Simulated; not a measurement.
All numbers below come from an electronic-structure code, DFT PBE, scalar-relativistic, plane waves, PAW. All cells share a 420 eV cutoff and Γ-centred k meshes spaced at most about 0.3 Å⁻¹ (about 0.25 or finer for metals, 2π included). No spin polarisation.

All energies are static (0 K, no zero-point motion).

Problem. Which of these relaxed structures of Zr2AlC is the lowest in energy?
1.

Space group R-3m:H (No. 166). a = 3.318 Å, b = 3.318 Å, c = 21.842 Å, α = 90.00°, β = 90.00°, γ = 120.00°
```json
{"atom": "Zr", "site": "6c", "symmetry": "3m", "x": "0.0000", "y": "0.0000", "z": "0.2247"}
{"atom": "Al", "site": "3a", "symmetry": "-3m", "x": "0.0000", "y": "0.0000", "z": "0.0000"}
{"atom": "C", "site": "3b", "symmetry": "-3m", "x": "0.3333", "y": "0.6667", "z": "0.1667"}
```

2.

Space group P6_3/mmc (No. 194). a = 3.321 Å, b = 3.321 Å, c = 14.599 Å, α = 90.00°, β = 90.00°, γ = 120.00°
```
atom  site  symmetry       x       y       z
  Zr    4f       3m. 0.3333  0.6667  0.0865
  Al    2d      -6m2  0.3333  0.6667  0.7500
   C    2a      -3m. 0.0000  0.0000  0.0000
```

Solution. 2. The other, cell 1, lies 25 meV/atom higher. Forms: cell 2 MAX phase (211) type, P6_3/mmc; cell 1 R-3m. Counting Al or Zr atoms around C (for each partner element, those within 1.25 times its shortest distance or 1.15 times the sum of covalent radii, where it is the nearest in units of that sum or under 1.3): cell 2 has C 6; cell 1 has C 6. Origin: cell 1, invented; cell 2, reached from a Materials Project cell. Shaken at random and relaxed again, cell 2 came back.

The k mesh leaves some 4 meV/atom of noise in the energy of each metallic cell. Cells without such a test can be saddle points. Some types were kept out of the candidates beforehand, so the set may lack a known form.
